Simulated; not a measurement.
# What DFT gives for CaIn$_{2}$P$_{2}$

```
Ca In P
1.0
     2.00965    3.48081    0.00000
    -2.00965    3.48081    0.00000
     0.00000    0.00000   17.39630
Ca In P
2 4 4
Direct
  0.00000 0.00000 0.50000
  0.00000 0.00000 0.00000
  0.66670 0.66660 0.32934
  0.33340 0.33330 0.82934
  0.66670 0.66660 0.17066
  0.33330 0.33330 0.67066
  0.33330 0.33340 0.39679
  0.66660 0.66670 0.89679
  0.33330 0.33340 0.10321
  0.66670 0.66670 0.60321
```

The numbers come from plane-wave PAW DFT: r2SCAN, no spin polarisation, 500 eV, 7×7×2 Γ-centred k points, gaussian occupations (width 0.125 eV). Nothing was relaxed.

Is there a gap, and of what kind?

The gap is 0.91 eV, indirect (the least direct gap found is 1.18 eV).

How is the charge shared?

Bader charges in e: Ca +1.45, In +0.67, P -1.39. In the mean Ca gives up most and P takes most.

Where is the largest force?

The largest is on P8 (and as large on other atoms): 0.08 eV/Å, components (0.00, 0.00, 0.08). It makes 117° with the line to a nearest neighbour, In4 at 2.60 Å.

Is the cell too large or too small?

The pressure is 1.3 GPa (compression positive), so with the atoms held at these fractions the cell would first expand.

Is it stable against the elements?

-0.78 eV an atom against the elements' usual phases (free molecules for gases, crystals otherwise, with no correction for O₂ or N₂), so it is bound against them; other compounds may still compete. Relaxing would lower it.

Origin: a database entry at a rescaled volume.

Timing: the run behind this (10 atoms in its input) took 83 s of wall time on one thread (processor not recorded). The program was a development build.
